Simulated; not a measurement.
Input of a run:

Contents of input.yaml:

```yaml
crystal:
  lattice:
    - [5.7315034, 0.0, 0.0]
    - [0.0, 3.34277818, 0.0]
    - [0.0, 0.0, 6.36869092]
  atoms:
    - { symbol: Ru, position: [0.00542911, 0.75, 0.20446356] }
    - { symbol: Ru, position: [0.99457089, 0.25, 0.79553644] }
    - { symbol: Ru, position: [0.50542911, 0.75, 0.29553644] }
    - { symbol: Ru, position: [0.49457089, 0.25, 0.70446356] }
    - { symbol: As, position: [0.80377985, 0.75, 0.56990481] }
    - { symbol: As, position: [0.19622015, 0.25, 0.43009519] }
    - { symbol: As, position: [0.30377985, 0.75, 0.93009519] }
    - { symbol: As, position: [0.69622015, 0.25, 0.06990481] }
hamiltonian:
  xc: pbesol
  pseudopotentials: { kind: paw }
kpoints:
  mp_grid: { grid: [5, 8, 4] }
scf:
  occupations: { method: fermi_dirac, width: 0.05 }
output:
  forces: true
  stress: true
  eigenvalues: true
relax:
  f_tol: 0.01
  max_steps: 40
  cell: { stress_tol: 0.05, p_target: 30.0 }
```

Potentials or basis: built-in PAW.

Launch:

```console
$ dft run input.yaml --threads 4 --pin off --max-ram 11264MiB --backend cpu --events-out ev --progress --plain --runs-dir out
```

**Question.** Predict the relaxed volume.

**Answer.** 13.26 Å³/atom.

**Question.** What does it give for the relaxed cell?

**Answer.** a = 5.581 Å, b = 3.061 Å, c = 6.209 Å, α = 90.00°, β = 90.00°, γ = 90.00°.

**Question.** Predict the band gap on the k mesh.

**Answer.** None (metal or under the smearing width).

Step by step:
```
step  energy change (eV)  largest force (eV/Å)  volume (Å³)
   1              0.0000                0.1449       122.02
   2              1.0822                0.4091       106.49
   3              1.0107                0.2358       106.37
   4              1.1477                0.2025       105.60
   5              1.0261                0.0629       106.11
   6              1.0308                0.0218       106.08
   7              1.0391                0.0018       106.03
   8              1.0359                0.0030       106.05
   9              1.0409                0.0031       106.05
```

Caveat: the plane-wave basis is chosen anew once the cell has moved, so the energies of steps on either side of that aren't comparable; the PAW data sets come from PBE, with cores solved anew for the run's functional, which leaves a small shift of forces and pressure.

Timing: the PBEsol cell relaxation behind this (8 atoms in its input) took 67 s of wall time on 4 threads of Arm Neoverse V1, with a peak memory of 0.72 GiB. The host was shared, so the time is rough. The program was a development build.
